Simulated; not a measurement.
# MgO: the change of pressure with volume per atom

Results calculated with an electronic-structure code, not measured. Density functional energy, stress (positive in compression), forces and moments (in spheres) of a cell at fixed atoms, energy at zero smearing over the elements' standard crystals or gases in the same functional; plane waves with PAW datasets, Gamma-centred k mesh.

Cell of the first row (space group P6_3/mmc, No. 194):
```
cell vectors (Å)
   3.5209     0.0000     0.0000
  -1.7605     3.0492     0.0000
   0.0000     0.0000     4.2387
atoms (fractions of the cell vectors)
Mg  0.66667  0.33333  0.75000
Mg  0.33333  0.66667  0.25000
O   0.66667  0.33333  0.25000
O   0.33333  0.66667  0.75000
```

Settings of every row: functional PBE; dispersion none; spin none; wave cutoff 520 eV; k mesh 9x9x6; occupations gaussian; smearing width 0.05 eV.

Limits: odd k mesh can miss points on the zone edge; the cell comes from a prototype or a list of computed structures and needn't be the stable phase.

| row | volume per atom (Å³) | pressure (GPa) |
| --- | --- | --- |
| 1 | 11.377 | 0 |
| 2 | 12.196 | -7.5 |
| 3 | 12.469 | ? |
| 4 | 12.742 | -11.17 |
| 5 | 13.17 | -13.5 |

Question: what pressure should row 3 give?

Worked fit of pressure. Take u = (V_r/V)^(2/3) − 1 with V_r = 12.469 Å³ an atom, which is twice the finite (Eulerian) strain; such expansions in the strain, on which the Birch-Murnaghan equation of state is built, carry the rest volume and the bulk modulus. The shown rows have u = 0.06301, 0.01487, -0.01433, -0.03581. Least squares give pressure = −9.451 + 126.32 × u + 375.4 × u² GPa; a straight line predicts inner rows, each left out in turn, worse (root mean square 0.57 against 0.031 GPa). The rows lie off it by 0.00, -0.01, 0.01, -0.01. The withheld row has u = 0, so the fit gives −9.451 + 126.32 × (0) + 375.4 × (0)² = -9.45 GPa.

The calculation gave -9.45 GPa. The fit meets it to the printed digit.

Timing: 5 timed runs behind this (PBE single point; inputs of 4 atoms) took 2.6 to 4.1 s of wall time each (median 2.9 s), on one thread of Arm Neoverse V2. Launch command: `dft run input.yaml --threads 1 --pin off --max-ram 2048MiB --backend cpu --events-out ev --progress --plain --runs-dir out`. The hosts were shared, so the times are rough. The program was a development build.
